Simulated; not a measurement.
A first try at a check of forces and pressure against finite differences of CdPbS2 (distorted cell), using the program through its Python package.

Script `fdcheck.py`:
```python
# -*- coding: utf-8 -*-
"""Forces and pressure of CdPbS2 against finite differences of the energy with displaced atoms."""

import dft as az
import numpy as np

VECTORS = np.array([
    [4.09158, 0.0, 0.0],
    [0.0, 4.09158, 0.0],
    [0.0, 0.0, 5.79443],
])
SITES = [
    ("Cd", (0.99645, 0.00294, 0.99698)),
    ("Pb", (0.50118, 0.50383, 0.50184)),
    ("S", (0.00602, 0.99696, 0.50363)),
    ("S", (0.49863, 0.50444, 0.99461)),
]


def crystal_on(cell):
    crystal = az.Crystal(lattice=az.Lattice.of(cell))
    for symbol, position in SITES:
        crystal = crystal.atom(symbol, position)
    return crystal

def solve(crystal):
    return (
        crystal.calculation()
        .functional("PBEsol")
        .occupations("fixed")
        .eigensolver("davidson")
        .basis(540, xc_grid=2)
        .kpoints(3, 3, 3)
        .scf(tolerance=1e-09)
        .forces()
        .stress()
        .run(threads=1)
    ).report


centre = solve(crystal_on(VECTORS))
start = crystal_on(VECTORS)
# central difference: F = -(E(+h) - E(-h)) / 2h
print(f"force on atom 0 along y: analytic {centre['forces_ev_ang'][0][1]:.4f} eV/A")
for h in (0.004, 0.016):
    shift = np.eye(3)[1] * h @ np.linalg.inv(VECTORS)
    plus, minus = (solve(start.move(0, to=np.array(SITES[0][1]) + sign * shift))["lagrangian_ev"] for sign in (1, -1))
    print(f"  step {h} A: numerical {-(plus - minus) / (2 * h):.4f} eV/A")
# P = -dF/dV; the difference feels the change of the plane-wave count with the cell
volume = abs(np.linalg.det(VECTORS))
larger, smaller = (solve(crystal_on(VECTORS * (1 + sign * 0.005) ** (1 / 3)))["lagrangian_ev"] for sign in (1, -1))
numerical = -(larger - smaller) / (0.01 * volume) * 160.21766
print(f"pressure: analytic {np.trace(centre['stress_gpa']) / 3:.3f}, numerical {numerical:.3f} GPa")
```

```console
$ python fdcheck.py
DeckWarning: output.stress: scf.convergence.dr2_threshold = 1e-9 eV is looser than the 4e-10 eV advised for a printed stress (1e-10 eV for each atom of the cell: 4). What an SCF threshold leaves in a stress goes as its square root, and in the free energy as the threshold itself, and one threshold admits the most on a [...]
RunWarning: iter 1: σ=0 fill of 23 bands saw a band overlap (occupied 7.9428 eV > unoccupied 7.6790 eV) — on an unconverged iterate often a transient of an unconverged empty band; one that stands at the close is told there (band_overlap_at_count); if the run fails to converge, the spectrum is likely genuinely metallic [...]
RunWarning: the bands overlap at the fill by count (23 filled at each k-point of a channel): the highest filled level, 7.949281 eV at k-index 4, stands 0.4234 eV over the lowest empty one, 7.525851 eV at k-index 0, so that a fill of the lowest levels lies lower and no gap is reported. A metal, or a carrier in a host's [...]
force on atom 0 along y: analytic -0.0030 eV/A
  step 0.004 A: numerical -0.0030 eV/A
  step 0.016 A: numerical -0.0030 eV/A
pressure: analytic -4.098, numerical -4.098 GPa
```
(Warnings from the package without file and line, shortened, repeats left out.)

The script ran to its end, but the result can't be trusted. Why?

The fault: fixed occupations, though the bands overlap at this level of theory. The change:

```diff
--- before
+++ after
@@ -29,3 +29,3 @@
         .functional("PBEsol")
-        .occupations("fixed")
+        .occupations("fermi_dirac", width=0.05)
         .eigensolver("davidson")
```

After the fix:

```console
$ python fdcheck.py
DeckWarning: output.stress: scf.convergence.dr2_threshold = 1e-9 eV is looser than the 4e-10 eV advised for a printed stress (1e-10 eV for each atom of the cell: 4). What an SCF threshold leaves in a stress goes as its square root, and in the free energy as the threshold itself, and one threshold admits the most on a small cell: of the crystals measured, under no hybrid functional and no lock of the moments, on runs that ended without the residual-converged pass, on stresses that held no [...]
force on atom 0 along y: analytic -0.0015 eV/A
  step 0.004 A: numerical -0.0015 eV/A
  step 0.016 A: numerical -0.0015 eV/A
pressure: analytic -4.074, numerical -4.074 GPa
```
(Warnings from the package without file and line, shortened.)

What to keep in mind:
- These settings explore the input space; cutoff and mesh may be short of convergence.
- For a metal this k-point mesh is coarse: on a finer one energies can move by several to tens of meV an atom and pressures by half a GPa or more, differences at one mesh by less.
- Pressure is positive in compression.
- Spin-orbit coupling, which matters for elements this heavy, is left out.
- The cell is a database structure, distorted on purpose.
- The central difference errs as the square of the step, so the shorter step is the fairer test; what remains comes from the finite grid and the SCF threshold.
- Timing: 66 s on 1 thread of Arm Neoverse V1, on a shared host, peak memory 0.43 GiB.
